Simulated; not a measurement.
# Cs₂ThCl₆: settings compared

The input file (plane waves):

```yaml
crystal:
  lattice:
    - [7.634413, 0.0, 0.0]
    - [-3.817206, 6.611598, 0.0]
    - [0.0, 0.0, 6.054188]
  atoms:
    - { symbol: Th, position: [0.0, 0.0, 0.0] }
    - { symbol: Cl, position: [0.178, 0.822, 0.256] }
    - { symbol: Cl, position: [0.178, 0.356, 0.256] }
    - { symbol: Cl, position: [0.644, 0.822, 0.256] }
    - { symbol: Cl, position: [0.822, 0.178, 0.744] }
    - { symbol: Cl, position: [0.356, 0.178, 0.744] }
    - { symbol: Cl, position: [0.822, 0.644, 0.744] }
    - { symbol: Cs, position: [0.3333, 0.6667, 0.75] }
    - { symbol: Cs, position: [0.6667, 0.3333, 0.25] }
  symmetry: { tolerance: 0.0003 }
kpoints:
  mp_grid: { grid: [3, 3, 3], shift: [0, 0, 0] }
magnetization:
  spin_polarized: false
scf:
  occupations: { method: fermi_dirac }
hamiltonian:
  pseudopotentials: { kind: paw }
  xc: pbe
basis:
  ecutwfc: 420
output:
  forces: true
  stress: true
  eigenvalues: true
  write_density: true
  write_potential: true
  elf: true
  volumetric_format: npy
```

Run with:

```bash
dft run input.yaml --threads 1 --pin off --max-ram 2560MiB --backend cpu --events-out ev --progress --plain --runs-dir out
```

Origin of the cell: a database entry, scaled a little.

The smearing width isn't typed, so it takes its default of 0.1 eV.

Output of this run (shortened):

```
Warning: the atoms were moved onto the symmetric positions of the space group found under crystal.symmetry.tolerance 3.0e-4 (fractional; no operation is sought that the atoms, as they stand i […]
Pseudopotentials: kind: paw
Pseudopotential: Th, paw, valence charge 12, recommended cutoff 420 eV (normal), Th.paw
Pseudopotential: Cl, paw, valence charge 7, recommended cutoff 420 eV (normal), Cl.paw
Pseudopotential: Cs, paw, valence charge 9, recommended cutoff 420 eV (normal), Cs.paw
Functional definition: PBE
  exchange = pbe_x(kappa = kappa, mu = beta*pi^2/3)
  correlation = pbe_c(beta = beta)
Crystal: 9 atoms, lattice volume = 305.589 Å³
Basis set: ecut = 420 eV, 5979 PW (Γ), exchange–correlation on 108×108×90 points (8 copies of the dense FFT grid, shifted against one another)
Bands: 45, of which v1, the nominal top of the filled ones, is band 36 counted from 1 (35 counted from 0)
Symmetry: 12 space group operations
[… 8 lines left out …]
Initial density: superposition of atomic densities (neutral atoms: chi_scale 0, normalization atom), corrected by the library's trained network
Functional: x = pbe(κ = 0.804, μ = 0.219515), c = pbe(β = 0.066725)
SCF iter   1: F=—  HF=-31071.289355 eV  Δρ=6.33e-4  dr2=3.41e-4
SCF iter   2: F=—  HF=-31071.285703 eV  Δρ=3.54e-4  dr2=1.20e-4
SCF iter   3: F=—  HF=-31071.286058 eV  Δρ=1.41e-4  dr2=2.37e-5
SCF iter   4: F=—  HF=-31071.286072 eV  Δρ=2.84e-5  dr2=2.02e-6
SCF iter   5: F=—  HF=-31071.286073 eV  Δρ=1.36e-5  dr2=4.45e-7
SCF iter   6: F=-31071.286073 eV  HF=-31071.286073 eV  Δρ=1.72e-6  dr2=1.54e-8
SCF 1 converged in 6 iterations: F = -31071.286073 eV  dr2 = 1.54e-8
SCF converged after 6 iterations
Free energy (F): -31071.286073 eV
Harris-Foulkes:  -31071.286073 eV  (|F-HF|=1.51e-8)
Internal energy: -31071.286073 eV  (E = F + TS)
E sigma→0 (E₀):  -31071.286073 eV
Entropy (-TS):   -0.000000 eV (-0.000 meV/atom)
Fermi energy:    4.204744 eV
--- Per-component energies (eV) ---
  E_band       = -331.874150
  E_kinetic    = 1470.645711
  E_local      = -2601.496915  (includes V_loc(G=0)·N_el)
  E_nonlocal   = 389.098350
  E_hartree    = 819.884248
  E_xc         = -1379.364110
  E_vxc        = -1160.859147  (∫ρ·V_xc dr)
  E_paw        = -26137.418778  (= ΣΔE_a)
  E_vpaw       = -69.030453  (= ΣTr[D̂ρ^β])
  E_aug_tail   = 0.000539  (compensation charges beyond the density's cutoff)
  E_ewald      = -3632.635117
  E_smearing   = -0.000000  (= −TS)
  Σ components = -31071.286073   (vs F -31071.286073, Δ=0.00e0)
--- Forces (eV/Å), atoms counted from 1 ---
  atom   1  Th     0.000000    -0.000000     0.000000
  atom   2  Cl    -0.892623     0.515356    -0.706801
  atom   3  Cl    -0.000000    -1.030712    -0.706801
  atom   4  Cl     0.892623     0.515356    -0.706801
  atom   5  Cl     0.892623    -0.515356     0.706801
  atom   6  Cl    -0.892623    -0.515356     0.706801
  atom   7  Cl     0.000000     1.030712     0.706801
  atom   8  Cs    -0.000000    -0.000000    -0.042082
  atom   9  Cs     0.000000     0.000000     0.042082
  max |Σ_I F_I| component: 2.15e-16 eV/Å
--- Stress (GPa, compression-positive) ---
       -1.963767      -0.000000      -0.000000
        0.000000      -1.963767      -0.000000
       -0.000000      -0.000000      -1.935743
  P = ⅓ Tr σ = -1.9544 GPa (-19.544 kbar)
```

The same input was run again with these changes:

1. `basis.xc_grid` default → 3; `hamiltonian.xc` pbe → revpbe; `crystal.symmetry` { tolerance: 0.0003 } → { detect: false }
2. `basis.ecutwfc` 420 → "800 eV"
3. `crystal.symmetry` { tolerance: 0.0003 } → { detect: false }; `scf.n_extra_bands` default → 32
4. `scf.mixing.preconditioner` default → kerker; `hamiltonian.hubbard` default → { sites: [{ species: Th, l: f, u_eff: 8.0 }], double_counting: fll }

```json
{"run": "base", "end": "converged", "SCF iterations": "6", "P (GPa)": "-1.95", "max force component (eV/Å)": "1.031", "moment (μB)": "–", "ΔE(σ→0) (meV/atom)": "0"}
{"run": "1", "end": "converged", "SCF iterations": "7", "P (GPa)": "-0.66", "max force component (eV/Å)": "1.043", "moment (μB)": "–", "ΔE(σ→0) (meV/atom)": "–"}
{"run": "2", "end": "converged", "SCF iterations": "6", "P (GPa)": "-1.96", "max force component (eV/Å)": "1.031", "moment (μB)": "–", "ΔE(σ→0) (meV/atom)": "-0.27"}
{"run": "3", "end": "converged", "SCF iterations": "7", "P (GPa)": "-1.95", "max force component (eV/Å)": "1.031", "moment (μB)": "–", "ΔE(σ→0) (meV/atom)": "0.00"}
{"run": "4", "end": "converged", "SCF iterations": "10", "P (GPa)": "-0.97", "max force component (eV/Å)": "0.766", "moment (μB)": "–", "ΔE(σ→0) (meV/atom)": "–"}
```

Energies are compared only where functional, datasets, charge and starting cell are the same.

Caveats of the base run: no spin-orbit coupling, though heavy elements are present.

Run 1: forces of this functional can be a tenth off on datasets made under PBE.

Time of the base run: 7.1 s on 1 thread of Intel(R) Xeon(R) Platinum 8488C (Sapphire Rapids) (shared host), peak memory 0.59 GiB, from the program's own first density.
